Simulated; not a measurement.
# Response of LaP to small distortions

```xyz
2
Lattice="0.0000 3.0333 3.0333 3.0333 0.0000 3.0333 3.0333 3.0333 0.0000" Properties=species:S:1:pos:R:3 pbc="T T T"
La    0.0000    0.0000    0.0000
P     3.0333    3.0333    3.0333
```

Atoms are numbered in the order listed.

Structure from Materials Project entry mp-2384 (possibly hypothetical), not relaxed further.

No spin–orbit coupling, which matters for the heavy atoms here.

Computed with DFT, r2SCAN, all-electron PAW with datasets made for the crystal, scalar-relativistic.

The runs use a Γ-centred 12×12×12 k mesh, Fermi–Dirac smearing of 0.05 eV, cutoff 240 eV (chosen by the program for this cell), no spin polarisation.

The unchanged cell is at 0.19 GPa, so energy changes include a term −P ΔV where the volume moves.

x, y and z are the Cartesian axes of the cell as listed; fractional coordinates follow a strain, and an engineering shear is twice the off-diagonal strain component.

Vzz stands for the principal value of largest size of the field-gradient tensor, whatever its axis.

Spin–orbit coupling is left out, which moves gradients at and beside heavy atoms by some per cent and at worst by a factor of two.

(1) One change gave: energy change +27 meV/atom; stress change (xx, yy, zz, yz, xz, xy) 3.12, 3.12, -4.44, 0.00, 0.00, 0.00 GPa, compression positive; Vzz in 10²¹ V/m²: La1 0 → 8.83 (η = 0.00), P2 0 → 2.05 (η = 0.00). Which change was it?
A. z strained by +4 % at fixed volume
B. equal xy, yz and zx engineering shear strains of +4 %
C. atom 2 (P) moved by (0.2000, 0.0000, 0.0000) Å

Answers

(1) A. For equal xy, yz and zx engineering shear strains of +4 %: energy change +16 meV/atom; stress change (xx, yy, zz, yz, xz, xy) -0.05, -0.05, -0.05, -1.60, -1.60, -1.60 GPa, compression positive; Vzz in 10²¹ V/m²: La1 0 → -1.66 (η = 0.00), P2 0 → 0.28 (η = 0.00). For atom 2 (P) moved by (0.2000, 0.0000, 0.0000) Å: energy change +29 meV/atom; stress change (xx, yy, zz, yz, xz, xy) 2.60, -0.39, -0.39, 0.00, 0.00, 0.00 GPa, compression positive; change of the force on P2 (-0.677, 0.000, 0.000) eV/Å; Vzz in 10²¹ V/m²: La1 0 → -1.42 (η = 0.00), P2 0 → -0.74 (η = 0.00).

Run times: 4 timed runs behind this (inputs of 2 atoms) took 22 to 63 s of wall time each, on one thread of Arm Neoverse V1 (where recorded). Launch command of the longest: `dft run input.yaml --threads 1 --pin off --max-ram 2048MiB --backend cpu --events-out ev --progress --plain --runs-dir out`. Some hosts were shared, so the times are rough. The program was a development build.
